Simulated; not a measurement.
A run of the program is set up as follows.

File input.yaml:

```yaml
crystal:
  lattice:
    - [0.0, 2.8405, 2.8405]
    - [2.8405, 0.0, 2.8405]
    - [2.8405, 2.8405, 0.0]
  atoms:
    - { symbol: Sn, position: [0.0, 0.0, 0.0] }
    - { symbol: As, position: [0.5, 0.5, 0.5] }
hamiltonian:
  xc: pbesol
  pseudopotentials: { kind: paw }
kpoints:
  mp_grid: { grid: [8, 8, 8] }
scf:
  occupations: { method: fermi_dirac, width: 0.05 }
phonons:
  method: dfpt
  qmesh: [2, 2, 2]
  temperatures: { t_max: 1000, t_step: 100 }
  qpath:
    path:
      - [[0.0, 0.0, 0.0], [0.5, 0.0, 0.5], [0.5, 0.25, 0.75], [0.375, 0.375, 0.75], [0.0, 0.0, 0.0], [0.5, 0.5, 0.5], [0.625, 0.25, 0.625], [0.5, 0.25, 0.75], [0.5, 0.5, 0.5], [0.375, 0.375, 0.75]]
      - [[0.625, 0.25, 0.625], [0.5, 0.0, 0.5]]
    npoints: 8
```

Potentials or basis: built-in PAW.

Run with:

```bash
$ dft run input.yaml --threads 2 --pin off --max-ram 5632MiB --backend cpu --events-out ev --progress --plain --runs-dir out
```

(1) Predict the highest phonon frequency.

(2) Estimate the band gap on the k mesh.

## Answers

(1) 159 cm⁻¹.

(2) none (metal or under the smearing width).

Caveat: the q mesh is small, so phonon branches between its points and thermal values are rough.

Run time: the PBEsol phonon run behind this took 27 s of wall time on 2 threads of AMD EPYC 7R13 (Zen 3), with a peak memory of 0.69 GiB. The host was shared, so the time is rough. The program was a development build.
